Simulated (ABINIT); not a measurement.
CuO:

```
Cu O
1.0
     2.87950    0.00000    0.00000
     0.03907    2.87928    0.00000
     0.01750    0.01724    5.17634
Cu O
2 2
Direct
  0.00000 0.50000 0.00000
  0.50000 0.00000 0.50000
  0.99842 0.00167 0.74989
  0.00158 0.99833 0.25011
```

The cell comes from a database or a generator and needn't be the stable form of this composition.

Base run:

| Property | Result |
| --- | --- |
| Program | ABINIT 10.8.3 (patched build) |
| Functional | PBEsol |
| Potentials or basis | PseudoDojo NC SR PBEsol v0.4.1 standard |
| Cutoff | 1143 eV |
| k mesh | 7 × 7 × 4 |
| Occupations | fermi-dirac, width 0.05 eV |
| Spin | no spin polarisation |

Its results: band gap on the k mesh none (metal or under the smearing width); pressure -3.4 GPa; largest force 0.014 eV/Å.

Q: The run is repeated on the same cell with these changes: functional from PBEsol to LDA; potentials or basis from PseudoDojo NC SR PBEsol v0.4.1 standard to PseudoDojo NC SR LDA v0.4.1 standard; cutoff from 1143 eV to 1252 eV. What comes out?

A: Band gap on the k mesh none (metal or under the smearing width); pressure -8.6 GPa; largest force 0.016 eV/Å.

Caveats: the run has no spin polarisation; semilocal functionals often make such compounds metallic where correlation or magnetic order opens a gap, which also shifts bond lengths.

Not every run made on this cell is shown here.

Wall times with 4 atoms in the input: LDA single point, 2.7 min on 4 MPI ranks of Arm Neoverse V1; PBEsol single point, 3 min on 4 MPI ranks of Intel Xeon Platinum 8259CL (Skylake/Cascade Lake). Launch command: `mpirun --bind-to none -np 4 abinit run.abi > log 2>&1`. This isn't a like-for-like benchmark. The hosts were shared with other jobs, which can slow a run.
